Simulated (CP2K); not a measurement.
# TiC (Fm-3m) in CP2K: reference runs, part 2 of 2

CP2K 2026.2. The steps go on from the part before.

### 3 Single point, PBE (atoms moved at random, drawn with an rms of 0.05 Å)

Contents of tic_scf.inp:

```
&GLOBAL
  PROJECT tic_scf
  RUN_TYPE ENERGY_FORCE
  PRINT_LEVEL LOW
&END GLOBAL
&FORCE_EVAL
  METHOD QS
  STRESS_TENSOR ANALYTICAL
  &DFT
    BASIS_SET_FILE_NAME BASIS_MOLOPT_UZH
    POTENTIAL_FILE_NAME POTENTIAL_UZH
    &MGRID
      CUTOFF 450
      REL_CUTOFF 60
      NGRIDS 5
    &END MGRID
    &QS
      METHOD GPW
      EPS_DEFAULT 1.0E-10
    &END QS
    &KPOINTS
      SCHEME MONKHORST-PACK 11 11 11
      GAMMA_CENTERED T
      SYMMETRY T
      SYMMETRY_BACKEND SPGLIB
    &END KPOINTS
    &SCF
      SCF_GUESS ATOMIC
      EPS_SCF 1.0E-6
      MAX_SCF 100
      ADDED_MOS 13
      CHOLESKY OFF
      EPS_EIGVAL 1.0E-7
      &DIAGONALIZATION ON
        ALGORITHM STANDARD
      &END DIAGONALIZATION
      &MIXING ON
        METHOD BROYDEN_MIXING
        ALPHA 0.4
        BETA 1.5
        NBUFFER 8
      &END MIXING
      &SMEAR ON
        METHOD FERMI_DIRAC
        ELECTRONIC_TEMPERATURE [K] 580.226
      &END SMEAR
    &END SCF
    &XC
      &XC_FUNCTIONAL
        &GGA_X_PBE
        &END GGA_X_PBE
        &GGA_C_PBE
        &END GGA_C_PBE
      &END XC_FUNCTIONAL
    &END XC
    &PRINT
      &KPOINTS ON
      &END KPOINTS
      &MULLIKEN ON
      &END MULLIKEN
      &MO ON
        ENERGIES T
        OCCUPATION_NUMBERS T
        &EACH
          QS_SCF 0
        &END EACH
        ADD_LAST NUMERIC
      &END MO
      &LOWDIN ON
      &END LOWDIN
      &HIRSHFELD ON
        SHAPE_FUNCTION DENSITY
      &END HIRSHFELD
      &E_DENSITY_CUBE ON
        STRIDE 1
      &END E_DENSITY_CUBE
      &V_HARTREE_CUBE ON
        STRIDE 1
      &END V_HARTREE_CUBE
      &ELF_CUBE ON
        STRIDE 1
      &END ELF_CUBE
    &END PRINT
  &END DFT
  &SUBSYS
    &CELL
      A 3.0627889610 0.0000000000 0.0000000000
      B 1.5313944805 2.6524530467 0.0000000000
      C 1.5313944805 0.8841510156 2.5007567148
      PERIODIC XYZ
    &END CELL
    &COORD
      Ti  -0.0328943534 0.0507714879 -0.0179504317
      C   3.0480691973 1.8005523236 1.2858240831
    &END COORD
    &KIND Ti
      BASIS_SET TZVP-MOLOPT-PBE-GTH-q12
      POTENTIAL GTH-PBE-q12
    &END KIND
    &KIND C
      BASIS_SET TZVP-MOLOPT-PBE-GTH-q4
      POTENTIAL GTH-PBE-q4
    &END KIND
    &PRINT
      &ATOMIC_COORDINATES ON
      &END ATOMIC_COORDINATES
      &CELL ON
      &END CELL
    &END PRINT
  &END SUBSYS
  &PRINT
    &FORCES ON
    &END FORCES
    &STRESS_TENSOR ON
    &END STRESS_TENSOR
  &END PRINT
&END FORCE_EVAL
```

Potentials or basis: POTENTIAL_UZH Ti GTH-PBE-q12, C GTH-PBE-q4; TZVP-MOLOPT-PBE-GTH basis.

Launch:

```sh
OMP_NUM_THREADS=1 cp2k.psmp -i tic_scf.inp -o tic_scf.out
```

tic_scf.out:

```text

 CP2K| version string:                                       CP2K version 2026.2
 CP2K| Input file name                                               tic_scf.inp

 GLOBAL| Force Environment number                                              1
 GLOBAL| Basis set file name                                    BASIS_MOLOPT_UZH
 GLOBAL| Potential file name                                       POTENTIAL_UZH
 GLOBAL| MM Potential file name                                     MM_POTENTIAL
 GLOBAL| Coordinate file name                                      __STD_INPUT__
 GLOBAL| Method name                                                        CP2K
 GLOBAL| Project name                                                    tic_scf
 GLOBAL| Run type                                                   ENERGY_FORCE
 GLOBAL| FFT library                                                       FFTW3
[... 6 lines left out ...]
 GLOBAL| Total number of message passing processes                             1
 GLOBAL| Number of threads for this process                                    1
 GLOBAL| CPU model name                                                  UNKNOWN

 CELL| Volume [angstrom^3]:                                            20.315907
 CELL| Vector a [angstrom]:       3.063     0.000     0.000   |a| =     3.062789
 CELL| Vector b [angstrom]:       1.531     2.652     0.000   |b| =     3.062789
 CELL| Vector c [angstrom]:       1.531     0.884     2.501   |c| =     3.062789
 CELL| Angle (b,c), alpha [degree]:                                    60.000000
 CELL| Angle (a,c), beta  [degree]:                                    60.000000
 CELL| Angle (a,b), gamma [degree]:                                    60.000000
 CELL| Numerically orthorhombic:                                              NO
 CELL| Periodicity                                                           XYZ

 CELL_REF| Volume [angstrom^3]:                                        20.315907
 CELL_REF| Vector a [angstrom     3.063     0.000     0.000   |a| =     3.062789
 CELL_REF| Vector b [angstrom     1.531     2.652     0.000   |b| =     3.062789
 CELL_REF| Vector c [angstrom     1.531     0.884     2.501   |c| =     3.062789
 CELL_REF| Angle (b,c), alpha [degree]:                                60.000000
 CELL_REF| Angle (a,c), beta  [degree]:                                60.000000
 CELL_REF| Angle (a,b), gamma [degree]:                                60.000000
 CELL_REF| Numerically orthorhombic:                                          NO
 CELL_REF| Periodicity                                                       XYZ
[... 10 lines left out ...]

  Total number of            - Atomic kinds:                                   2
                             - Atoms:                                          2
                             - Shell sets:                                     2
[... 148 lines left out ...]
 MO|      6               0.233472               6.353092               2.000000
[... 372 lines left out ...]
 MO|     20               1.470565              40.016099               0.000000
 MO|     21               1.584865              43.126379               0.000000
 MO| Sum:                                                              16.000000
 MO| E(Fermi):            0.444607 a.u.         12.098376 eV
 MO| Band gap:            0.154753 a.u.          4.211047 eV

 [... the levels of further k-points ...]

 The electron density is written in Cube    file format to the file:

 tic_scf-ELECTRON_DENSITY-1_0.cube

 !-----------------------------------------------------------------------------!
                     Mulliken Population Analysis

 #  Atom  Element  Kind  Atomic population                           Net charge
       1     Ti       1         12.007966                             -0.007966
       2     C        2          3.992034                              0.007966
 # Total charge                             16.000000                 -0.000000

 !-----------------------------------------------------------------------------!

 !-----------------------------------------------------------------------------!
                           Hirshfeld Charges

  #Atom  Element  Kind  Ref Charge     Population                    Net charge
      1       Ti     1      12.000         11.729                         0.271
      2       C      2       4.000          4.271                        -0.271

  Total Charge                                                           -0.000
 !-----------------------------------------------------------------------------!

 LOWDIN POPULATION ANALYSIS

 #  Atom  Element  Kind  Atomic population                           Net charge
       1     Ti       1         12.635500                             -0.635500
       2     C        2          3.364500                              0.635500
 # Total charge                             16.000000                 -0.000000

               ----- ELF is computed on the real space grid -----

 ELF is written in Cube    file format to the file:

 tic_scf-ELF_S1-1_0.cube

 ENERGY| Total FORCE_EVAL ( QS ) energy [hartree]            -63.822065841567259

 FORCES| Atomic forces [hartree/bohr]
 FORCES|   Atom     x               y               z               |f|
 FORCES|      1  3.23033973E-03 -3.34827206E-03  9.67019241E-03   1.07311995E-02
 FORCES|      2 -3.24349950E-03  3.32253817E-03 -9.66987116E-03   1.07268801E-02
 FORCES| Sum    -1.31597732E-05 -2.57338831E-05  3.21248037E-07
 FORCES| Total atomic force                                       2.89052862E-05

 STRESS| Analytical stress tensor [bar]
 STRESS|                        x                   y                   z
 STRESS|      x        1.58085012416E+04  -2.04089019552E+03   2.01181301497E+03
 STRESS|      y       -2.04089019552E+03   1.15037972506E+04  -1.36990783712E+03
 STRESS|      z        2.01181301497E+03  -1.36990783712E+03   9.49722010720E+03
 STRESS| 1/3 Trace                                             1.22698395331E+04
 STRESS| Determinant                                           1.62260738065E+12

 STRESS| Eigenvectors and eigenvalues of the analytical stress tensor [bar]
 STRESS|                        1                   2                   3
 STRESS| Eigenvalues   8.65233427936E+03   1.08116828167E+04   1.73455015033E+04
 STRESS|      x          -0.168428191918      0.444403318268      0.879850916281
 STRESS|      y           0.326309045723      0.867412720976     -0.375656196767
 STRESS|      z           0.930136737715     -0.223832218866      0.291109578940
```

Results:

* Free energy: -1736.6867 eV
* Pressure: 1.2 GPa
* Largest force: 0.552 eV/Å
* Band gap on the k mesh: none (metal or under the smearing width)
* Mulliken charges: Ti -0.01; C +0.01 e
* Hirshfeld charges: Ti +0.27; C -0.27 e

Forces in eV/Å, atoms in the order of the input:
```
Ti   0.166 -0.172  0.497
C   -0.167  0.171 -0.497
```

Stress tensor (GPa, compression positive):
```
 1.58 -0.20  0.20
-0.20  1.15 -0.14
 0.20 -0.14  0.95
```

Caveat: Mulliken charges move with the basis; the basis of atomic orbitals isn't converged, which shifts pressures, moduli and gaps.
